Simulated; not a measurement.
**GeS2: a line through an energy map**

How does the energy of GeS₂ (P4_2/nmc, No. 137; 6 atoms in the cell) vary with equal normal strain along x and y, at amplitude of mode 4 (42 cm⁻¹) = 0.000 Å?

Computed with an electronic-structure code (DFT PBE+D3(BJ), scalar-relativistic, plane waves, PAW, unless a step's input says otherwise).

10 further runs of the same task are left out: 10 set aside as unsound or not needed.

## 1. The starting structure

The structure is tetragonal, space group P4_2/nmc (No. 137). The conventional cell has a = 3.486 Å, b = 3.486 Å, c = 10.843 Å, α = 90.00°, β = 90.00°, γ = 90.00°. Ge (site symmetry -4m2) has 4 S at 2.25 Å as nearest neighbours. Around S (site symmetry 2mm) lie 2 Ge at 2.25 Å.

Structure file:

```xyz
6
Lattice="3.4858 0.0000 0.0000 0.0000 3.4858 0.0000 0.0000 0.0000 10.8433" Properties=species:S:1:pos:R:3 pbc="T T T"
Ge    0.0000    0.0000    5.4216
Ge    1.7429    1.7429    0.0000
S     0.0000    1.7429    9.4191
S     0.0000    1.7429    3.9975
S     1.7429    0.0000    6.8458
S     1.7429    0.0000    1.4242
```

It goes back to an entry of the Materials Project, which need not be the stable form.

It is the result of an earlier relaxation at this level (volume 21.96 Å³/atom; gap on the mesh: 1.05 eV).

## 2. The scan

The energy is mapped over a normal mode and a strain (zone-centre modes of the cell shown) (x along [1 0 0], y along [0 1 0], z along [0 0 1] of the conventional cell).

- amplitude of mode 4 (42 cm⁻¹), largest displacement in the unstrained cell: 11 values from −0.528 to 0.528 Å
- equal normal strain along x and y: 7 values from −4.00 to 4.00 %

Nothing else is relaxed (the pattern is fixed in fractional coordinates). Energies count from the relaxed high-symmetry cell. Points are written as (first, second).

The modes come from a phonon run on the reference cell, made beforehand.

The patterns, per unit of each coordinate (Å):

```tsv
atom	x1	y1	z1
Ge1	1.000	0.000	0.000
Ge2	-1.000	0.000	0.000
S3	-0.930	0.000	0.000
S4	0.872	0.000	0.000
S5	0.930	0.000	0.000
S6	-0.872	0.000	0.000
```

## 3. Point (0.000 Å, −4.00 %)

The input, input.yaml:

```yaml
crystal:
  lattice:
    - [3.3463644245, 0.0, 0.0]
    - [0.0, 3.3463644245, 0.0]
    - [0.0, 0.0, 10.8432944529]
  atoms:
    - { symbol: Ge, position: [0.0, 0.0, 0.5] }
    - { symbol: Ge, position: [0.5, 0.5, 0.0] }
    - { symbol: S, position: [0.0, 0.5, 0.868658109] }
    - { symbol: S, position: [0.0, 0.5, 0.368658109] }
    - { symbol: S, position: [0.5, 0.0, 0.631341891] }
    - { symbol: S, position: [0.5, 0.0, 0.131341891] }
basis:
  ecutwfc: 420
kpoints:
  mp_grid: { grid: [8, 8, 4] }
hamiltonian:
  xc: pbe
  dispersion: d3bj
scf:
  occupations: { method: gaussian, width: 0.05 }
output:
  forces: true
  stress: true
  eigenvalues: true
```

The run is started by

```
dft run input.yaml --threads 2 --pin off --max-ram 4096MiB --backend cpu --events-out ev --progress --plain --runs-dir out
```

The session goes on with these runs: the other points of the line.

Q: Predict the outcome of this session. Wanted: for each run, equal normal strain along x and y; energy; slope; pressure; largest force on an atom.

As calculated:

```
equal normal strain along x and y (%)  step  energy (meV)  slope (meV per %)  pressure (GPa)  band gap on the k-mesh (eV)  largest force on an atom (eV/Å)
                                −4.00     3           239               −126             7.0                         1.47                             0.54
                                −2.67     –           103                −80             4.3                         1.33                             0.34
                                −1.33     4            25                −38             2.0                         1.19                             0.16
                                 0.00     –             0                  0             0.0                         1.05                             0.00
                                 1.33     5            23                 34            −1.8                         0.92                             0.14
                                 2.67     6            88                 64            −3.3                         0.79                             0.27
                                 4.00     7           192                 91            −4.6                         0.67                             0.39
```

Energies count from the relaxed high-symmetry cell. Rows without a step come from runs not printed here or follow by symmetry. Slopes come from the forces (and the stress, where the cell changes), not from differences of energies.

In words: Along the line the energy is lowest at 0.00 %, 0 meV from the zero. Energies and slopes round the minimum, fitted together, put the minimum at 0.007 %, with a curvature of about 27 meV per %². The highest point computed, at −4.00 %, lies 239 meV above the lowest. This is one cut through a surface in two coordinates; it holds the lowest point sampled, which need not be a minimum.

The gaps are Kohn-Sham values of a semilocal functional, not quasiparticle or optical gaps. Such gaps usually fall short of the measured ones.

Run times: 7 timed runs behind this (inputs of 6 atoms) took 3.7 s to 5.7 min of wall time each (median 4.2 s), on 2 threads of Arm Neoverse V2. For example: PBE+D3(BJ) single point (5 runs), 3.7 to 4.9 s each; PBE+D3(BJ) cell relaxation, 27 s. The times give a sense of scale, and aren't a controlled comparison. The hosts were shared, and the program was a development build.
